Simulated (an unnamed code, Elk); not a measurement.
**Pb: Kohn–Sham core eigenvalues**

```yaml
crystal:
  lattice:
    - [0.00000, 2.49475, 2.49475]
    - [2.49475, 0.00000, 2.49475]
    - [2.49475, 2.49475, 0.00000]
  atoms:
    - { symbol: Pb, position: [0.00000, 0.00000, 0.00000] }
```

Conventional cell: a = 4.990 Å, b = 4.990 Å, c = 4.990 Å, α = 90.00°, β = 90.00°, γ = 90.00°. Pb (atom 1) is surrounded by 12 Pb at 3.53 Å.

The cell is the one relaxed in the Materials Project (mp-20483), not relaxed further here; entries there can be hypothetical.

These are results of DFT, PBE, all-electron APW+lo, Dirac cores, scalar-relativistic bands in Elk 11.2.3 with local patches, not measurements.

The runs use a Γ-centred 11×11×11 k mesh, Fermi–Dirac smearing of 0.0816 eV, R·Kmax = 8 on the mean sphere radius, lmax = 10, no spin polarisation; the unnamed code's LAPW agrees with Elk's plain run of this crystal in finding no gap (where the two part, Elk's levels and gaps are left out).

Levels are Kohn–Sham eigenvalues in eV below the Fermi level. Cores are solved by the Dirac equation on point nuclei, without Breit or QED terms; the bands are scalar-relativistic. These are initial-state values: measured binding energies are usually larger (except deep s levels of the heaviest atoms), while splittings and shifts carry over better.

Pb (sphere radius 2.80 bohr, 80.31 e inside): 1s 87977.7, 2s 15718.4, 2p1/2 15092.4, 2p3/2 12902.4, 3s 3769.6, 3p1/2 3487.6, 3p3/2 2998.9, 3d3/2 2536.5, 3d5/2 2432.5, 4s 850.17, 4p1/2 728.20, 4p3/2 608.59, 4d3/2 410.20, 4d5/2 387.89, 4f5/2 131.11, 4f7/2 126.07, 5s 139.56, 5p1/2 97.99, 5p3/2 75.64

**Question.** What are the spin–orbit splittings of the core shells of Pb?

**Answer.** 2p 2190.0 eV, 3p 488.7 eV, 3d 104.0 eV, 4p 119.6 eV, 4d 22.3 eV, 4f 5.0 eV, 5p 22.3 eV.

Shifts from these values (positive: deeper below the Fermi level) under changes of the run:

```tsv
change	Pb 1s (eV)	Pb 5p3/2 (eV)
volume scaled by 0.97	+0.02	+0.03
volume scaled by 0.94	+0.04	+0.06
volume scaled by 0.98	+0.01	+0.02
volume scaled by 1.01	-0.01	-0.01
volume scaled by 1.04	-0.01	-0.02
volume scaled by 0.96	+0.03	+0.04
volume scaled by 0.99	+0.01	+0.01
volume scaled by 1.02	-0.01	-0.01
volume scaled by 1.06	-0.02	-0.03
```

Wall time of the runs: unnamed code, 8.9 s. They ran on one thread of various Arm Neoverse processors (where recorded). Some hosts were shared, and the unnamed code was a development build.
